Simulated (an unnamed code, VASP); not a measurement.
## One calculation of GeSe, two programs

```xyz
2
Lattice="0.0000 2.8273 2.6204 2.8273 0.0000 2.6204 2.8273 2.8273 0.0000" Properties=species:S:1:pos:R:3 pbc="T T T"
Ge    0.0000    0.0000    0.0000
Se    2.8273    2.8273    2.6204
```

Change from the starting cell: strain +0.025 along x and y, -0.050 along z, atoms carried along.

Alike in both runs: task single point; functional LDA; k mesh 10 × 10 × 10; occupations gaussian, width 0.03 eV; no spin polarisation.

|  | VASP | unnamed code |
| --- | --- | --- |
| version | VASP 6.6.1 | unnamed code |
| potentials or method | VASP PAW LDA potentials, release 64 (Ge_d, Se) | scalar-relativistic, plane waves, PAW |
| plane-wave cutoff (eV) | 520 | 420 |
| valence electrons in the cell | 20 | 30 |

|  | VASP | unnamed code | unnamed code less VASP |
| --- | --- | --- | --- |
| gap on the k mesh at the Fermi level (eV) | 0.28 | 0.29 | +0.012 |
| least direct gap on the mesh (eV) | 0.39 | 0.41 | +0.017 |
| pressure (GPa) | 1.4 | 1.3 | -0.12 |
| largest component of the traceless stress (GPa) | 11.04 | 10.95 | -0.093 |

The two sets of potentials don't hold the same shells in valence.

A k mesh can miss the band edges.
